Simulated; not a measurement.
**SrMg2Bi2 in 4 trial structures**

SrMg2Bi2 was placed in 4 structures, taken from a database of computed structures, borrowed from other compounds or built from prototypes, and relaxed with PBEsol and then r2SCAN+rVV10 in a plane-wave code, symmetry kept. Energies are static, from a final single point; gaps are the least over its mesh and special points. Computed values for non-magnetic cells; some structures come from databases, others from prototypes and may be hypothetical.

| start | ends in | volume (Å³/atom) | energy, r2SCAN+rVV10 (meV/atom) | gap, r2SCAN+rVV10 (eV) | shaken (PBEsol) |
| --- | --- | --- | --- | --- | --- |
| NbS2Cl2 type (No. 12) | C2/m | 34.73 | 518 | metal | falls 321 meV |
| database cell P-3m1 (5 atoms) | P-3m1 | 31.62 | 0 | 1.14 | returns (10 atoms) |
| CaBe2N2 type (No. 140) | I4/mcm | 31.09 | 354 | metal | falls 170 meV |
| BaCu2S2 type (No. 139) | I4/mmm | 30.60 | 95 | 0.39 | returns (10 atoms) |

Energies count from the lowest cell; the last column tells what a randomly displaced small cell does when relaxed without symmetry, which tests only the distortions that fit it.

Of the symmetric cells the lowest is the one started from database cell P-3m1 (5 atoms), which ends in P-3m1 (No. 164), 95 meV an atom below the next (BaCu2S2 type (No. 139)). Other structures, not tried here, could lie lower.

The cells shaken are PBEsol's, whose volumes can differ from those tabled by ten per cent. The falls are PBEsol's, in meV an atom on the shaken cell's own mesh; a cell that falls isn't a minimum, and its place in the table may change once it distorts.

The cells in order of energy (the first three):
- database cell P-3m1 (5 atoms): P-3m1, 31.62 Å³ an atom. Sr has 6 Bi at 3.42 Å; Mg has 4 Bi at 2.93–2.96 Å; Bi has 4 Mg at 2.93–2.96 Å and 3 Sr at 3.42 Å.
- BaCu2S2 type (No. 139): I4/mmm, 30.60 Å³ an atom. Around Sr lie 8 Bi at 3.70 Å; around Mg lie 4 Bi at 2.94 Å; around Bi lie 4 Mg at 2.94 Å and 4 Sr at 3.70 Å.
- CaBe2N2 type (No. 140): I4/mcm, 31.09 Å³ an atom. Sr has 2 Sr at 3.60 Å and 8 Bi at 3.87 Å; Mg has 3 Bi at 2.71–2.78 Å; Bi has 3 Mg at 2.71–2.78 Å and 4 Sr at 3.87 Å.

The lowest symmetric cell:
```
Sr Mg Bi
1.0
     4.79620    0.00000    0.00000
    -2.39810    4.15363    0.00000
     0.00000    0.00000    7.93674
Sr Mg Bi
1 2 2
Direct
  0.00000 0.00000 0.00000
  0.66667 0.33333 0.37433
  0.33333 0.66667 0.62567
  0.66667 0.33333 0.74673
  0.33333 0.66667 0.25327
```

Spin-orbit coupling is left out; in compounds of Pb, Bi, Tl or Hg it can lower a gap by up to about 1 eV, split its edges or invert the bands.

Wall time of the runs: r2SCAN+rVV10 single point (4 runs, 5 to 10 atoms), 41 to 63 s each on 2 threads; r2SCAN+rVV10 relaxation (4 runs, 5 to 10 atoms), 96 s to 4.9 min each on 2 threads; PBEsol relaxation (8 runs, 5 to 20 atoms), 23 s to 9 min each on 2 threads, plus one NVIDIA H100 GPU for 2 of the runs. They ran on 2 threads of various AMD EPYC and Arm Neoverse processors, plus one NVIDIA H100 GPU for 2 of the runs. Launch command of the longest: `dft run input.yaml --threads 2 --pin off --max-ram 2211MiB --backend cpu --events-out ev --progress --plain --runs-dir out`. This isn't a like-for-like benchmark. The hosts were shared, and the program was a development build.
